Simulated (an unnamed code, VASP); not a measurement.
**One calculation of TiSi, two programs**

```
Ti Si
1.0
     1.81618   -2.11762   -0.04540
     1.81618    2.11762   -0.04540
    -0.09510    0.00000    3.80393
Ti Si
1 1
Direct
  0.50000 0.50000 0.00000
  0.00000 0.00000 0.50000
```

Change from the starting cell: strain -0.0500 x Voigt [0, 0, 0, 0, 1, 0], atoms carried along.

Alike in both runs: task single point; functional LDA; k mesh 18 × 18 × 12; occupations gaussian, width 0.15 eV; no spin polarisation.

```csv
,VASP,unnamed code
version,VASP 6.6.1,unnamed code
potentials or method,"VASP PAW LDA potentials, release 64 (Ti_sv, Si)","scalar-relativistic, plane waves, PAW"
plane-wave cutoff (eV),520,420
valence electrons in the cell,16,16
```

|  | VASP | unnamed code | unnamed code less VASP |
| --- | --- | --- | --- |
| gap on the k mesh at the Fermi level (eV) | none | none | - |
| pressure (GPa) | -7.1 | -7.2 | -0.14 |
| largest component of the traceless stress (GPa) | 7.15 | 7.12 | -0.030 |

A gap of «none» marks a metal or a gap that the smearing closes.
